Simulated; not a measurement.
## SnTe and its competing phases

All numbers below come from DFT PBE, scalar-relativistic, plane waves, PAW. Settings: cutoff 420 eV, Γ-centred meshes spaced at most about 0.3 Å⁻¹, and about 0.25 Å⁻¹ or finer for metals (2π included), Gaussian smearing. No spin polarisation.

Energies over the elements count from the elements' standard structures at the same level, with no fitted energy shifts. The references include grey tin.

These are static total energies at zero pressure. Spin–orbit coupling, which can matter for Te, is left out. The reference form of Te is held partly by dispersion forces, which this level lacks.

The competitors are the elements and 3 reference phases of this chemical system (from databases or known types: Sn3Te, SnTe, SnTe3), relaxed at the same level; other known phases may be missing.

The candidate was reached from: FeNi type (P4/mmm), changed on relaxing.

```xyz
2
Lattice="3.8871 0.0000 0.0000 0.0000 3.8871 0.0000 0.0000 0.0000 3.8871" Properties=species:S:1:pos:R:3 pbc="T T T"
Sn    0.0000    0.0000    0.0000
Te    1.9436    1.9436    1.9436
```

Problem. Is it stable, and against what?

Solution. Not the lowest form: another structure of the same formula lies lower. Its formation energy is -0.047 eV/atom. The lowest competing phase at this composition is this:

```tsv
phase	space group	source	share of atoms	ΔE_f (eV/atom)
SnTe	Fm-3m (No. 225)	Materials Project	1.0000	-0.288
```

The candidate lies 0.24 eV/atom above this phase. The same end was reached from a Materials Project cell. A listed cell this far over the hull points to a high-pressure or hypothetical entry, or to an error of the functional. It has the caesium chloride type.
